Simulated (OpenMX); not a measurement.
# TiAl (P-6m2) in OpenMX: notebook

One crystal, TiAl, is run at these levels: PBE, PBE+D3; tasks: single point.

Program: OpenMX 3.8.5. These are calculated values, not measurements. Logs are shortened: lines on timing, memory, paths and dates and some standing lists are left out, and cuts for length are marked.

## (1) Starting point

The structure is hexagonal, space group P-6m2 (No. 187). The conventional cell has a = 2.867 Å, b = 2.867 Å, c = 4.678 Å, α = 90.00°, β = 90.00°, γ = 120.00°. Around Ti (site symmetry -6m2) lie 6 Al at 2.87 Å and 6 Ti at 2.87 Å. Al (site symmetry -6m2) is surrounded by 6 Ti at 2.87 Å and 6 Al at 2.87 Å.

The cell comes from a database or a generator and needn't be the stable form of this composition.

## (2) Single point, PBE

run.py reads:

```python
from ase.io import read
from ase.calculators.openmx import OpenMX

atoms = read('POSCAR')

def calculator():
    omx = OpenMX(
        label='TiAl',
        command='openmx',
        nohup=True,
        xc='GGA-PBE',
        kpts=(9, 9, 5),
        system_currentdirectory='./',
        data_path='./DFT_DATA13',
        level_of_fileout=0,
        definition_of_atomic_species=[['Ti', 'Ti7.0-s3p2d2', 'Ti_PBE13'], ['Al', 'Al7.0-s2p2d1', 'Al_PBE13']],
        atoms_speciesandcoordinates_unit='Ang',
        atoms_speciesandcoordinates=[['1', 'Ti', '0', '0', '0', 6.0, 6.0], ['2', 'Al', '0', '0', '0', 1.5, 1.5]],
        scf_spinpolarization='off',
        scf_electronictemperature=580.226,
        scf_energycutoff=400.0,
        scf_maxiter=100,
        scf_eigenvaluesolver='band',
        scf_mixing_type='rmm-diisk',
        scf_init_mixing_weight=0.05,
        scf_min_mixing_weight=0.001,
        scf_max_mixing_weight=0.3,
        scf_mixing_history=25,
        scf_mixing_startpulay=8,
        scf_criterion=1e-08,
    )
    return omx

atoms.calc = calculator()
print('stress_eV_A3', atoms.get_stress().round(8).tolist())
print('forces_eV_A', atoms.get_forces().round(6).tolist())
print('energy_eV', round(atoms.get_potential_energy(), 6))
```

POSCAR reads:

```
TiAl
1.0
    2.8672622327      0.0000000000      0.0000000000
   -1.4336311163      2.4831219328      0.0000000000
    0.0000000000      0.0000000000      4.6780830000
Ti Al
1 1
Direct
    0.0000000000      0.0000000000      0.0000000000
    0.3333333333      0.6666666667      0.5000000000
```

Potentials or basis: OpenMX 2013 PBE set, Ti7.0-s3p2d2, Al7.0-s2p2d1, grid cutoff 400 Ry.

Launch:

```
$ python run.py > run.log
```

The program printed:

```text
Required cutoff energy (Ryd) for 3D-grids = 400.0000
      Used cutoff energy (Ryd) for 3D-grids = 403.4117, 403.4117, 396.0429
  Num. of grids of a-, b-, and c-axes = 30, 30, 56

  Num.Grid1.    30
  Num.Grid2.    30
  Num.Grid3.    56

  Cell_Volume =    224.765624077888 (Bohr^3)
  GridVol     =      0.004459635398 (Bohr^3)
  Cell vectors (bohr) of the grid cell (gtv)
    gtv_a =  0.180611331907,  0.000000000000,  0.000000000000
    gtv_b = -0.090305665950,  0.156414001641,  0.000000000000
    gtv_c =  0.000000000000,  0.000000000000,  0.157862411104
    |gtv_a| =  0.180611331907
    |gtv_b| =  0.180611331904
    |gtv_c| =  0.157862411104

***********************************************************

***********************************************************
                  SCF history at MD= 1
***********************************************************

   SCF=   1  NormRD=  1.000000000000  Uele= -15.261468295637
   SCF=   2  NormRD=  0.623392642145  Uele= -15.267265508697
   SCF=   3  NormRD=  0.557854633031  Uele= -15.284715566865
   SCF=   4  NormRD=  0.353112230980  Uele= -15.340034492352
   SCF=   5  NormRD=  0.236861402367  Uele= -15.368139103504
   SCF=   6  NormRD=  0.163983298062  Uele= -15.384613119115
   SCF=   7  NormRD=  0.115350627189  Uele= -15.393819589216
   SCF=   8  NormRD=  0.081691712767  Uele= -15.399068397863
   SCF=   9  NormRD=  0.010347002894  Uele= -15.408607259366
   SCF=  10  NormRD=  0.016339774319  Uele= -15.401002874741
   SCF=  11  NormRD=  0.002748874313  Uele= -15.407334676048
   SCF=  12  NormRD=  0.000143529261  Uele= -15.406456112880
   SCF=  13  NormRD=  0.000004414697  Uele= -15.406478239393
   SCF=  14  NormRD=  0.000001056709  Uele= -15.406478715803
   SCF=  15  NormRD=  0.000000161179  Uele= -15.406478640144
   SCF=  16  NormRD=  0.000000010970  Uele= -15.406478603998
   SCF=  17  NormRD=  0.000000001978  Uele= -15.406478607020

***********************************************************
        Total energy (Hartree) at MD = 1
***********************************************************

  Uele.        -15.406478607020

  Ukin.         24.830699966198
  UH0.        -648.162013688115
  UH1.           0.006821030894
  Una.         -35.449031364161
  Unl.           6.227404308481
  Uxc0.         -4.849981815400
  Uxc1.         -4.849981815400
  Ucore.       600.579367149091
  Uhub.          0.000000000000
  Ucs.           0.000000000000
  Uzs.           0.000000000000
  Uzo.           0.000000000000
  Uef.           0.000000000000
  UvdW           0.000000000000
  Utot.        -61.666716228411

  Note:
[... 19 lines left out ...]
  (see also PRB 72, 045121(2005) for the energy contributions)

  Chemical potential (Hartree)      -0.224940342565

***********************************************************
           Eigenvalues (Hartree) of SCF KS-eq.
***********************************************************

   Chemical Potential (Hatree) =  -0.22494034256533
   Number of States            =  14.99999999999994
   Eigenvalues
              Up-spin           Down-spin

   kloop=0
   k1=  -0.44444 k2=  -0.44445 k3=  -0.40000

    1   -2.29936954849368  -2.29936954849368
    2   -1.43803032969719  -1.43803032969719
    3   -1.43030876530481  -1.43030876530481
    4   -1.42431742286020  -1.42431742286020
    5   -0.35258631456978  -0.35258631456978
    6   -0.31946133875897  -0.31946133875897
    7   -0.27702677248167  -0.27702677248167
    8   -0.21763720419766  -0.21763720419766
    9   -0.18793296114330  -0.18793296114330
   10   -0.16622855304948  -0.16622855304948
   11   -0.11336595784213  -0.11336595784213
   12   -0.06850968643673  -0.06850968643673
   13    0.01138405779111   0.01138405779111
   14    0.02503591493380   0.02503591493380
   15    0.19018881724321   0.19018881724321
   [... 17 higher levels ...]

   kloop=1
   k1=  -0.44444 k2=  -0.44445 k3=  -0.20000

    1   -2.29935376986865  -2.29935376986865
    2   -1.43800954633824  -1.43800954633824
    3   -1.43018110230093  -1.43018110230093
    4   -1.42436048591834  -1.42436048591834
    5   -0.34522231800472  -0.34522231800472
    6   -0.33913103757477  -0.33913103757477
    7   -0.26537810514830  -0.26537810514830
    8   -0.24900488317672  -0.24900488317672
    9   -0.17725085955472  -0.17725085955472
   10   -0.12676672490282  -0.12676672490282
   11   -0.10653154494707  -0.10653154494707
   12   -0.03676612629593  -0.03676612629593
   13   -0.00593023626545  -0.00593023626545
   14    0.01485382364323   0.01485382364323
   15    0.14292767304283   0.14292767304283
   [... 17 higher levels ...]

   [... 200 further k-points ...]

   kloop=202
   k1=   0.00000 k2=  -0.00000 k3=   0.00000

    1   -2.30332406924526  -2.30332406924526
    2   -1.43344641661136  -1.43344641661136
    3   -1.41802879492167  -1.41802879492167
    4   -1.41787816633073  -1.41787816633073
    5   -0.55594794113421  -0.55594794113421
    6   -0.30986995445060  -0.30986995445060
    7   -0.29409455495845  -0.29409455495845
    8   -0.17913331930093  -0.17913331930093
    9   -0.17840228060307  -0.17840228060307
   10   -0.12570459030064  -0.12570459030064
   11   -0.12552265724203  -0.12552265724203
   12   -0.08284847864290  -0.08284847864290
   13    0.26537453351320   0.26537453351320
   14    0.26538610768222   0.26538610768222
   15    0.28493847472003   0.28493847472003
   [... 17 higher levels ...]

***********************************************************
                   Mulliken populations
***********************************************************

  Total spin moment (muB)   0.000000000

                    Up spin      Down spin     Sum           Diff
      1   Ti      6.128790876  6.128790876  12.257581751   0.000000000
      2   Al      1.371209124  1.371209124   2.742418249   0.000000000

 Sum of MulP: up   =     7.50000 down          =     7.50000
              total=    15.00000 ideal(neutral)=    15.00000

  Decomposed Mulliken populations

    1   Ti          Up spin      Down spin     Sum           Diff
            multiple
  s           0    0.994018210  0.994018210   1.988036420   0.000000000
   sum over m      0.994018210  0.994018210   1.988036420   0.000000000
  s           1    0.324122737  0.324122737   0.648245473   0.000000000
   sum over m      0.324122737  0.324122737   0.648245473   0.000000000
  s           2    0.006460381  0.006460381   0.012920762   0.000000000
   sum over m      0.006460381  0.006460381   0.012920762   0.000000000
   sum over m+mul  1.324601327  1.324601327   2.649202655   0.000000000
  px          0    0.982134066  0.982134066   1.964268133   0.000000000
  py          0    0.982163900  0.982163900   1.964327800   0.000000000
  pz          0    0.985879270  0.985879270   1.971758541   0.000000000
   sum over m      2.950177237  2.950177237   5.900354473   0.000000000
  px          1    0.131863410  0.131863410   0.263726821   0.000000000
  py          1    0.131833256  0.131833256   0.263666512   0.000000000
  pz          1    0.167232258  0.167232258   0.334464516   0.000000000
   sum over m      0.430928924  0.430928924   0.861857849   0.000000000
   sum over m+mul  3.381106161  3.381106161   6.762212322   0.000000000
  d3z^2-r^2   0    0.349890598  0.349890598   0.699781196   0.000000000
  dx^2-y^2    0    0.310049466  0.310049466   0.620098931   0.000000000
  dxy         0    0.311790247  0.311790247   0.623580494   0.000000000
  dxz         0    0.243963154  0.243963154   0.487926307   0.000000000
  dyz         0    0.243826691  0.243826691   0.487653383   0.000000000
   sum over m      1.459520155  1.459520155   2.919040311   0.000000000
  d3z^2-r^2   1   -0.003004627 -0.003004627  -0.006009255   0.000000000
  dx^2-y^2    1   -0.008011460 -0.008011460  -0.016022920   0.000000000
  dxy         1   -0.007955243 -0.007955243  -0.015910486   0.000000000
  dxz         1   -0.008740565 -0.008740565  -0.017481131   0.000000000
  dyz         1   -0.008724872 -0.008724872  -0.017449745   0.000000000
   sum over m     -0.036436768 -0.036436768  -0.072873537   0.000000000
   sum over m+mul  1.423083387  1.423083387   2.846166774   0.000000000

    2   Al          Up spin      Down spin     Sum           Diff
            multiple
  s           0    0.496360764  0.496360764   0.992721528   0.000000000
   sum over m      0.496360764  0.496360764   0.992721528   0.000000000
  s           1    0.003909758  0.003909758   0.007819517   0.000000000
   sum over m      0.003909758  0.003909758   0.007819517   0.000000000
   sum over m+mul  0.500270523  0.500270523   1.000541045   0.000000000
  px          0    0.228505316  0.228505316   0.457010633   0.000000000
  py          0    0.228540581  0.228540581   0.457081161   0.000000000
  pz          0    0.274427450  0.274427450   0.548854900   0.000000000
   sum over m      0.731473347  0.731473347   1.462946694   0.000000000
  px          1   -0.009439668 -0.009439668  -0.018879337   0.000000000
  py          1   -0.009437733 -0.009437733  -0.018875466   0.000000000
  pz          1   -0.002464280 -0.002464280  -0.004928559   0.000000000
   sum over m     -0.021341681 -0.021341681  -0.042683362   0.000000000
   sum over m+mul  0.710131666  0.710131666   1.420263332   0.000000000
  d3z^2-r^2   0    0.035462699  0.035462699   0.070925399   0.000000000
  dx^2-y^2    0    0.040925664  0.040925664   0.081851327   0.000000000
  dxy         0    0.040937308  0.040937308   0.081874616   0.000000000
  dxz         0    0.021744372  0.021744372   0.043488744   0.000000000
  dyz         0    0.021736893  0.021736893   0.043473785   0.000000000
   sum over m      0.160806936  0.160806936   0.321613872   0.000000000
   sum over m+mul  0.160806936  0.160806936   0.321613872   0.000000000

***********************************************************
       xyz-coordinates (Ang) and forces (Hartree/Bohr)
***********************************************************

<coordinates.forces
  2
    1    Ti     0.00000   0.00000   0.00000  -0.000020186059  0.000279792608  0.000000001482
    2    Al    -0.00000   1.65541   2.33904   0.000009261586 -0.000273487492 -0.000000001409
coordinates.forces>

***********************************************************
       Fractional coordinates of the final structure
***********************************************************

     1     Ti     0.00000000000000   0.00000000000000   0.00000000000000
     2     Al     0.33333333330000   0.66666666670000   0.50000000000000
```

It took 52 s on 1 thread of AMD EPYC 9R45 (Zen 5), shared host; peak memory 0.62 GiB.

Results:

```
Free energy            : -1678.0603 eV
Pressure               : -0.2 GPa
Largest force          : 0.014 eV/Å
Band gap on the k mesh : none (metal or under the smearing width)
Mulliken charges       : Ti -0.26; Al +0.26 e
```

Forces in eV/Å, atoms in the order of the input:
```
Ti  -0.001  0.014  0.000
Al   0.000 -0.014  0.000
```

Caveat: Mulliken charges move with the basis; the basis of atomic orbitals isn't converged, which shifts pressures, moduli and gaps.

## (3) Single point, PBE+D3

run.py: that of step 2 with these lines changed.

```diff
@@ -2,2 +2,4 @@
 from ase.calculators.openmx import OpenMX
+from ase.calculators.mixing import SumCalculator
+from dftd3.ase import DFTD3
 
@@ -31,3 +33,3 @@
     )
-    return omx
+    return SumCalculator([omx, DFTD3(method='pbe', damping='d3zero')])
 
@@ -37 +39,2 @@
 print('energy_eV', round(atoms.get_potential_energy(), 6))
+print('dispersion_eV', round(atoms.calc.mixer.calcs[1].get_potential_energy(atoms), 6))
```

POSCAR is that of step 2.

Potentials or basis: OpenMX 2013 PBE set, Ti7.0-s3p2d2, Al7.0-s2p2d1, grid cutoff 400 Ry.

Launch:

```
$ python run.py > run.log
```

Wall time 51 s (1 thread of AMD EPYC 9R45 (Zen 5), shared host); peak memory 0.62 GiB.

The run converged. Its results:

```yaml
Free_energy: -1678.7619 eV
Pressure: -4.2 GPa
Largest_force: 0.014 eV/Å
Band_gap_on_the_k_mesh: none (metal or under the smearing width)
Mulliken_charges: Ti -0.26; Al +0.26 e
Dispersion_energy_per_atom: -0.351 eV
```

Forces in eV/Å, atoms in the order of the input:
```
Ti  -0.001  0.014  0.000
Al   0.000 -0.014  0.000
```

Levels at points of the mesh, in eV from the Fermi level:
| k point | band 4 | band 5 | band 6 | band 7 | band 8 | band 9 | band 10 | band 11 |
| --- | --- | --- | --- | --- | --- | --- | --- | --- |
| (0.00, 0.00, 0.00) | -32.46 | -9.01 | -2.31 | -1.88 | 1.25 | 1.27 | 2.70 | 2.71 |

Caveat: Mulliken charges move with the basis; the basis of atomic orbitals isn't converged, which shifts pressures, moduli and gaps; pairwise dispersion overbinds metals, which lowers pressure and volume.
